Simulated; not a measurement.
HgTe: why energy differences converge before total energies

Method: DFT PBEsol, scalar-relativistic, plane waves, PAW.

```
CELL_PARAMETERS angstrom
4.65544 0.00000 0.00000
-2.32772 4.03173 0.00000
0.00000 0.00000 10.42319
ATOMIC_POSITIONS crystal
Hg 0.31614 0.31614 0.00000
Hg 0.00000 0.68386 0.66667
Hg 0.68386 0.00000 0.33333
Te 0.48557 0.48557 0.50000
Te 0.00000 0.51443 0.16667
Te 0.51443 0.00000 0.83333
```

```json
{
 "Γ-centred k-mesh": "6×6×4",
 "occupation rule": "Gaussian smearing, 0.02 eV",
 "spin treatment": "unpolarised"
}
```

A second cell has all atoms moved and the lattice slightly strained:

```yaml
crystal:
  lattice:
    - [4.64244, 0.00600, -0.00079]
    - [-2.31603, 3.97189, -0.01288]
    - [-0.00177, -0.03433, 10.34840]
  atoms:
    - { symbol: Hg, position: [0.29206, 0.28048, 0.99477] }
    - { symbol: Hg, position: [0.99329, 0.68827, 0.65326] }
    - { symbol: Hg, position: [0.72694, 0.97788, 0.33837] }
    - { symbol: Te, position: [0.48695, 0.47550, 0.47800] }
    - { symbol: Te, position: [0.99824, 0.51832, 0.17566] }
    - { symbol: Te, position: [0.49915, 0.98264, 0.83729] }
```

It ran on a 6×6×4 mesh. Both were run at several values of the cutoff; energies per atom at zero smearing, errors against the largest value (600 eV), which isn't proved converged itself.

| cutoff | error, first cell (meV) | error, second cell (meV) |
| --- | --- | --- |
| 200 eV | 8897.81 | 8915.61 |
| 250 eV | 1141.39 | 1135.63 |
| 300 eV | 93.62 | 94.31 |
| 350 eV | 4.84 | 5.00 |
| 420 eV | 1.42 | 1.42 |

Q: At the largest value the second cell lies 65.49 meV/atom above the first. What is the error of that difference at each value, and where does each quantity come within 1 meV/atom?

A: The error of the difference is the second cell's error less the first's:
```csv
cutoff,difference (meV),its error (meV)
200 eV,83.29,17.81
250 eV,59.73,-5.76
300 eV,66.18,0.70
350 eV,65.64,0.16
420 eV,65.49,0.00
```

No value below the largest brings the first cell's total energy within 1 meV/atom, while the difference is there from 300 eV on. Most of the error cancels, by a factor of about 198 in the median. A missing short wave mostly misdescribes the region near each nucleus, which both cells share; what doesn't cancel comes largely from the change of volume and bonding.

This form isn't the usual stable structure of the compound.

6 further runs of this set aren't shown.

Cost: 12 timed runs behind this (PBEsol single point; inputs of 6 atoms) took 10 s to 2.2 min of wall time each (median 40 s), on one thread of Arm Neoverse V1. Launch command: `dft run input.yaml --threads 1 --pin off --max-ram 2560MiB --backend cpu --events-out ev --progress --plain --runs-dir out`. The hosts were shared, so the times are rough. The program was a development build.
